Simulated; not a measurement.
This script drives the program through its Python package.

Input file `tlbite2.vasp`:
```text
TlBiTe2
1.0
   2.26333084    1.30673467    7.70587743
  -2.26333084    1.30673467    7.70587743
   0.00000000   -2.61346934    7.70587743
Tl Bi Te
1 1 2
Direct
   0.00000000    0.00000000    0.00000000
   0.50000000    0.50000000    0.50000000
   0.75000000    0.75000000    0.75000000
   0.25000000    0.25000000    0.25000000
```

`elastic.py`:
```python
'''Stiffness tensor and moduli of TlBiTe2.'''

from dataclasses import replace
import warnings

import dft as az
from ase.io import read
import numpy as np

XC = 'pbesol'
ECUT = 420
SMEARING = 'Fixed'
KMESH = (6, 6, 6)

warnings.simplefilter('ignore', az.DeckWarning)

atoms = read('tlbite2.vasp', format='vasp')
cell = az.Crystal.from_ase(atoms)

calculation = (
    cell.calculation()
    .functional(XC)
    .basis(ECUT)
    .occupations(SMEARING)
    .kpoints(*KMESH)
)
# relax, then strain
rest = calculation.relax(cell=True).run().lattice
relaxed = az.Crystal(lattice=az.Lattice.of(rest.cell_ang))
for site in rest.sites:
    relaxed = relaxed.atom(site.symbol, site.position_frac)
calculation = replace(calculation, crystal=relaxed)
print('relaxed volume {:.3f} A^3'.format(abs(np.linalg.det(rest.cell_ang))))
done = calculation.elastic('clamped_ion').run()
elastic = done.elastic

print('C_ij (GPa), Voigt order xx yy zz yz xz xy')
for row in elastic.c_gpa:
    print(' '.join(f'{value:8.1f}' for value in row))
print('smallest eigenvalue of C:', round(elastic.stability.min_eigenvalue_gpa, 1), 'GPa; tensor positive definite:', elastic.stability.min_eigenvalue_gpa > 0)
# averaged moduli need a positive definite tensor
if elastic.stability.min_eigenvalue_gpa > 0:
    m = elastic.moduli
    print(f'K = {m.k_hill_gpa:.1f}, G = {m.g_hill_gpa:.1f}, E = {m.youngs_gpa:.1f} GPa, Poisson ratio {m.poisson:.3f}, K/G = {m.k_hill_gpa / m.g_hill_gpa:.2f}')
```

It is started by `python elastic.py`. How long does it take on 1 thread of Arm Neoverse V2, with other jobs on the host, and how much memory does it need?

It took about 3.2 min, with a peak of 0.81 GiB, for 2 runs of the engine.

`python elastic.py` gives:
```text
relaxed volume 134.892 A^3
C_ij (GPa), Voigt order xx yy zz yz xz xy
    77.4     19.4     34.9     24.1     -0.0      0.0
    19.4     77.4     34.9    -24.1     -0.0      0.0
    35.0     35.0     58.2      0.0      0.0      0.0
    24.1    -24.1      0.0     45.0     -0.0      0.0
     0.0     -0.0      0.0      0.0     45.0     24.1
    -0.0      0.0     -0.0      0.0     24.1     29.0
smallest eigenvalue of C: 11.6 GPa; tensor positive definite: True
K = 43.5, G = 24.8, E = 62.5 GPa, Poisson ratio 0.261, K/G = 1.75
```

What to keep in mind:
- The Fermi level of a run with fixed occupations marks the highest occupied state on its mesh, not mid-gap.
- A positive definite tensor excludes instabilities under uniform strain alone; phonons elsewhere in the zone can still be imaginary.
- Of the deposited cell: the entry's cell lengths or inner coordinates differ somewhat from later room-temperature determinations.
- Spin-orbit coupling, which matters for elements this heavy, is left out.
- These are clamped-ion constants: where atoms have free coordinates under strain, the relaxed-ion ones can be far smaller or negative, so this tensor doesn't settle whether the crystal is stable.
- The starting cell is as deposited in a crystallographic database; the results hold for this polymorph, which needn't be the stable one.
- The constants belong to the cell that was strained; where it wasn't relaxed first it may be under stress.

(A comment or docstring line of the script was reworded after the run, the code is as it ran.)
